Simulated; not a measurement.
# CsH: pressure against volume

The task here is to estimate one member of a computed series from the others.

Computed with an electronic-structure code (DFT PBE, scalar-relativistic, unless a step's input says otherwise).

## The starting structure

It takes space group Fm-3m (No. 225, cubic). The conventional cell has a = 6.376 Å, b = 6.376 Å, c = 6.376 Å, α = 90.00°, β = 90.00°, γ = 90.00°. Cs (site symmetry m-3m) is surrounded by 6 H at 3.19 Å. H (site symmetry m-3m) is surrounded by 6 Cs at 3.19 Å.

Coordinates:

```cif
data_structure
_symmetry_space_group_name_H-M 'Fm-3m'
_symmetry_Int_Tables_number 225
_cell_length_a 6.3760
_cell_length_b 6.3760
_cell_length_c 6.3760
_cell_angle_alpha 90.000
_cell_angle_beta 90.000
_cell_angle_gamma 90.000
_cell_volume 259.21
loop_
_atom_site_label
_atom_site_type_symbol
_atom_site_symmetry_multiplicity
_atom_site_Wyckoff_symbol
_atom_site_fract_x
_atom_site_fract_y
_atom_site_fract_z
_atom_site_occupancy
Cs1 Cs 4 a 0.00000 0.00000 0.00000 1
H1 H 4 b 0.50000 0.00000 0.00000 1
```

The file gives the conventional cell by its symmetry; the runs use the cell typed in the input.

The structure is an experimental refinement, used without relaxation.

Atoms are numbered in the order of the input: Cs1, H2.

The first run:

The input, input.yaml:

```yaml
crystal:
  lattice:
    - [0.0, 3.1234741258, 3.1234741258]
    - [3.1234741258, 0.0, 3.1234741258]
    - [3.1234741258, 3.1234741258, 0.0]
  atoms:
    - { symbol: Cs, position: [0.0, 0.0, 0.0] }
    - { symbol: H, position: [0.5, 0.5, 0.5] }
kpoints:
  mp_grid: { grid: [8, 8, 8] }
scf:
  occupations: { method: fermi_dirac, width: 0.02 }
hamiltonian:
  xc: pbe
  pseudopotentials: { kind: all_electron, lapw: { basis_error: 0.0005 } }
output:
  forces: true
  stress: true
  eigenvalues: true
```

Steps of the session up to this table: Volume × 0.9405, LAPW; Volume × 0.9405, PAW; Volume × 0.9405, crystal datasets; Volume × 0.97, LAPW; Volume × 0.97, PAW; Volume × 1.03, LAPW; Volume × 1.03, PAW; Volume × 1.06, LAPW; Volume × 1.06, PAW; Volume × 1.06, crystal datasets.

One table of the session follows, with a row left open; its other results are not shown here.

It belongs to the step «Fits». 

```
          method  volume (Å³/atom)  pressure (GPa)  gap on the k mesh (eV)
            LAPW            30.473            0.95                    2.26
            LAPW            31.429               ?                       ?
            LAPW            32.401            0.26                    2.33
            LAPW            33.373           -0.02                    2.36
            LAPW            34.345           -0.26                    2.39
             PAW            30.473            0.95                    2.26
             PAW            31.429            0.59                    2.30
             PAW            32.401            0.26                    2.33
             PAW            33.373           -0.02                    2.36
             PAW            34.345           -0.26                    2.39
crystal datasets            30.473            0.95                    2.26
crystal datasets            32.401            0.26                    2.33
crystal datasets            34.345           -0.26                    2.39
```

Q: Estimate the row for LAPW, 31.429 from the others.

**Answer.** pressure (GPa): 0.59; gap on the k mesh (eV): 2.29.

Caveats from the session: Warnings in the runs' records: gradients without spin orbit, crystal datasets made.

Time and hardware: 13 timed runs behind this (inputs of 2 atoms) needed 4.3 to 16 s of wall time each (median 5.1 s), on one thread (processor not recorded). The program was a development build.
